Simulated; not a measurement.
Crystal: InP.

```
In P
1.0
     4.16811    0.00000    0.00000
    -2.08406    3.60969    0.00000
     0.00000    0.00000    6.83999
In P
2 2
Direct
  0.33333 0.66667 0.00020
  0.66667 0.33333 0.50020
  0.33333 0.66667 0.37480
  0.66667 0.33333 0.87480
```

Measurements of this composition are mostly on another form, of space group No. 216.

```yaml
Program: an electronic-structure code
Task: relaxation of cell and atoms
Functional: PBE
Potentials_or_basis: built-in PAW
Cutoff: "420 eV (not typed: the program's choice for these potentials)"
k_mesh: 7 × 7 × 4
Occupations: fermi-dirac, width 0.05 eV
Spin: no spin polarisation
```

At the start: volume 25.73 Å³/atom.

Question: Where does the relaxation end?

Answer: It ends after 4 steps and the volume is 26.45 Å³/atom (+2.8 %); space group P6_3mc (No. 186, to 0.05 Å).

The path:
```
step  energy change (eV)  largest force (eV/Å)  volume (Å³)
   1              0.0000                0.0009       102.91
   2             -0.0138                0.0019       106.38
   3             -0.0145                0.0008       105.81
   4             -0.0152                0.0008       105.81
```

Final structure:
```yaml
crystal:
  lattice:
    - [4.20769, 0.00000, 0.00000]
    - [-2.10384, 3.64396, 0.00000]
    - [0.00000, 0.00000, 6.90099]
  atoms:
    - { symbol: In, position: [0.33333, 0.66667, 0.00009] }
    - { symbol: In, position: [0.66667, 0.33333, 0.50009] }
    - { symbol: P, position: [0.33333, 0.66667, 0.37491] }
    - { symbol: P, position: [0.66667, 0.33333, 0.87491] }
```

Caveat: the plane-wave basis is chosen anew once the cell has moved, so the energies of steps on either side of that aren't comparable.

Run time: the PBE cell relaxation behind this (4 atoms in its input) took 13 s on 2 threads of Intel Xeon at 2.7 GHz, with a peak memory of 0.4 GiB. Command: `dft run input.yaml --threads 2 --pin off --max-ram 5632MiB --backend cpu --events-out ev --progress --plain --runs-dir out`. The host was shared, so the time is rough. The program was a development build.
